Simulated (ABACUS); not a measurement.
# TiS2 in ABACUS: convergence with k mesh

Input of the first run (k mesh 1 × 1 × 1); the others differ in this setting and in those tied to it:

Contents of INPUT:

```
INPUT_PARAMETERS
suffix              TiS2
calculation         scf
basis_type          lcao
pseudo_dir          ./
orbital_dir         ./
symmetry            1
dft_functional      pbe
ecutwfc             100
pseudo_rcut         7
nspin               1
nbands              16
ks_solver           genelpa
smearing_method     gauss
smearing_sigma      0.00734986
scf_thr             1e-07
scf_nmax            100
mixing_type         broyden
mixing_beta         0.7
cal_force           1
cal_stress          1
out_mul             1
```

STRU

```
ATOMIC_SPECIES
Ti 47.8670 Ti.upf
S 32.0600 S.upf

NUMERICAL_ORBITAL
Ti_confined-atom_7au_3s2p2d1f.orb
S_confined-atom_7au_2s2p1d.orb

LATTICE_CONSTANT
1.8897261246

LATTICE_VECTORS
3.4120000000 0.0000000000 0.0000000000
-1.7060000000 2.9548786777 0.0000000000
0.0000000000 0.0000000000 5.6950000000

ATOMIC_POSITIONS
Direct

Ti
0.0
1
0.0000000000 0.0000000000 0.0000000000 1 1 1

S
0.0
2
0.6666666667 0.3333333333 0.7500000000 1 1 1
0.3333333333 0.6666666667 0.2500000000 1 1 1
```

Contents of KPT:

```
K_POINTS
0
Gamma
1 1 1 0 0 0
```

Potentials or basis: PseudoDojo NC SR 0.4.1 PBE standard, DZP LCAO (the cutoffs set its grid).

Launch:

```bash
$ OMP_NUM_THREADS=1 mpirun -np 4 abacus > log
```

Hardware: 4 MPI ranks on Intel(R) Xeon(R) 6975P-C (Granite Rapids), on a shared host.

Question: The values tried are 1 × 1 × 1, 2 × 2 × 1, 3 × 3 × 2, 4 × 4 × 2, 6 × 6 × 4, 7 × 7 × 4, 8 × 8 × 5, 10 × 10 × 6, 12 × 12 × 8, loosest first. From which on does the largest force stay within 0.005 eV/Å of the tightest run that finished?

Answer: From 10 × 10 × 6 on.

| k mesh | energy less the tightest run, at zero smearing (meV/atom) | pressure (GPa) | largest force (eV/Å) | SCF cycles | CPU time (s) |
| --- | --- | --- | --- | --- | --- |
| 1 × 1 × 1 | 3707.79 | 38.89 | 4.018 | 28 | 65 |
| 2 × 2 × 1 | 404.41 | 5.01 | 0.144 | 14 | 35 |
| 3 × 3 × 2 | 108.29 | 2.97 | 0.120 | 13 | 32 |
| 4 × 4 × 2 | 42.75 | 1.75 | 0.062 | 13 | 34 |
| 6 × 6 × 4 | 8.25 | 1.58 | 0.001 | 13 | 35 |
| 7 × 7 × 4 | 4.39 | 1.54 | 0.005 | 13 | 35 |
| 8 × 8 × 5 | 2.05 | 1.50 | 0.006 | 13 | 39 |
| 10 × 10 × 6 | 0.44 | 1.49 | 0.009 | 12 | 37 |
| 12 × 12 × 8 | 0.00 | 1.49 | 0.013 | 12 | 48 |

Against the tightest run, the energy stays within 1 meV/atom from 10 × 10 × 6 on; the pressure stays within 0.1 GPa from 6 × 6 × 4 on. Meshes of other sizes hit other points, so gaps and Fermi surfaces needn't settle smoothly. The tightest run that finished is the yardstick and may itself not be fully converged.

Caveat, for the tightest run too: the atomic orbitals were generated for these runs and aren't a published set; the basis of atomic orbitals isn't converged, which shifts pressures, moduli and gaps.
